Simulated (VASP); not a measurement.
**NaTaO3: relaxation of cell and atoms with PBE**

Crystal: NaTaO3.

```
Na Ta O
1.0
     5.55030    0.00000    0.00000
     0.00000    5.55030    0.00000
     0.00000    0.00000    3.93350
Na Ta O
2 2 6
Cartesian
  0.0000 2.7752 1.9667
  2.7752 0.0000 1.9667
  0.0000 0.0000 0.0000
  2.7752 2.7752 0.0000
  0.0000 0.0000 1.9667
  2.7752 2.7752 1.9667
  1.5213 4.2965 0.0000
  1.2538 1.5213 0.0000
  4.0290 1.2538 0.0000
  4.2965 4.0290 0.0000
```

```
Program                : VASP 6.6.1
Task                   : relaxation of cell and atoms
Functional             : PBE
Potentials or basis    : VASP PAW PBE potentials, release 64 (Na_pv, Ta_pv, O)
Cutoff                 : 520 eV
k mesh                 : 5 × 5 × 7
Occupations            : gaussian, width 0.1 eV
Spin                   : no spin polarisation
Further INCAR settings : ALGO = Normal; EDIFF = 1e-06; IBRION = 2; EDIFFG = -0.01; NSW = 90; ISIF = 3
```

- Relaxed volume: 12.26 Å³/atom
- Relaxed cell: a = 5.546 Å, b = 5.546 Å, c = 3.987 Å, α = 90.00°, β = 90.00°, γ = 90.00°
- Space group after relaxing (to 0.05 Å): P4/mbm (No. 127)
- Energy gained by relaxing: 13.9 meV/atom
- Ionic steps: 20
- Pressure after relaxing: 0.0 GPa
- Largest force after relaxing: 0.008 eV/Å
- Band gap on the k mesh: 2.33 eV, indirect (least direct gap 2.65 eV)

Forces on the atoms (eV/Å):
```
Na   0.000  0.000  0.000
Na   0.000  0.000  0.000
Ta   0.000  0.000  0.000
Ta   0.000  0.000  0.000
O    0.000  0.000  0.000
O    0.000  0.000  0.000
O   -0.006 -0.006  0.000
O    0.006 -0.006  0.000
O    0.006  0.006  0.000
O   -0.006  0.006  0.000
```

The path:
| step | energy change (eV) | largest force (eV/Å) | pressure (GPa) | volume (Å³) |
| --- | --- | --- | --- | --- |
| 1 | 0.0000 | 0.2016 | 6.85 | 121.17 |
| 2 | 0.0478 | 0.0158 | -7.69 | 130.49 |
| 3 | -0.0849 | 0.1017 | -0.13 | 125.20 |
| 4 | -0.0849 | 0.1038 | -0.02 | 125.12 |
| 5 | -0.0868 | 0.1065 | 0.00 | 125.07 |
| 6 | -0.0920 | 0.1127 | 0.00 | 124.93 |
| 7 | -0.0999 | 0.1212 | 0.00 | 124.64 |
| 8 | -0.1053 | 0.1263 | -0.12 | 124.05 |
| 9 | -0.1057 | 0.1246 | -0.13 | 124.04 |
| 10 | -0.1068 | 0.1238 | -0.14 | 124.01 |
| 11 | -0.1090 | 0.1195 | -0.17 | 123.94 |
| 12 | -0.1131 | 0.1097 | -0.23 | 123.80 |
| 13 | -0.1200 | 0.0843 | -0.39 | 123.53 |
| 14 | -0.1260 | 0.0069 | -0.79 | 122.99 |
| 15 | -0.1307 | 0.0076 | -0.52 | 122.85 |
| 16 | -0.1375 | 0.0092 | 0.17 | 122.49 |
| 17 | -0.1382 | 0.0099 | 0.48 | 122.33 |
| 18 | -0.1382 | 0.0096 | 0.46 | 122.35 |
| 19 | -0.1386 | 0.0008 | 0.23 | 122.49 |
| 20 | -0.1387 | 0.0080 | -0.01 | 122.63 |

Final structure:
```
Na Ta O
1.0
     5.54587    0.00000    0.00000
     0.00000    5.54587    0.00000
     0.00000    0.00000    3.98726
Na Ta O
2 2 6
Cartesian
  0.0000 2.7729 1.9936
  2.7729 0.0000 1.9936
  0.0000 0.0000 0.0000
  2.7729 2.7729 0.0000
  0.0000 0.0000 1.9936
  2.7729 2.7729 1.9936
  1.6507 4.4236 0.0000
  1.1223 1.6507 0.0000
  3.8952 1.1223 0.0000
  4.4236 3.8952 0.0000
```

Levels at points of the mesh, in eV from the valence-band top:
| k point | band 34 | band 35 | band 36 | band 37 | band 38 | band 39 |
| --- | --- | --- | --- | --- | --- | --- |
| (0.00, 0.00, 0.00) | -0.57 | -0.57 | -0.43 | 2.33 | 2.33 | 2.58 |

Run time: 5.9 min on 2 MPI ranks on Intel(R) Xeon(R) 6975P-C (Granite Rapids), on a shared host, peak memory 0.28 GiB a rank.

Caveat: spin-orbit coupling is left out, which moves the levels of the heavy elements; an odd mesh through Γ misses points on the zone boundary, where band edges often lie.
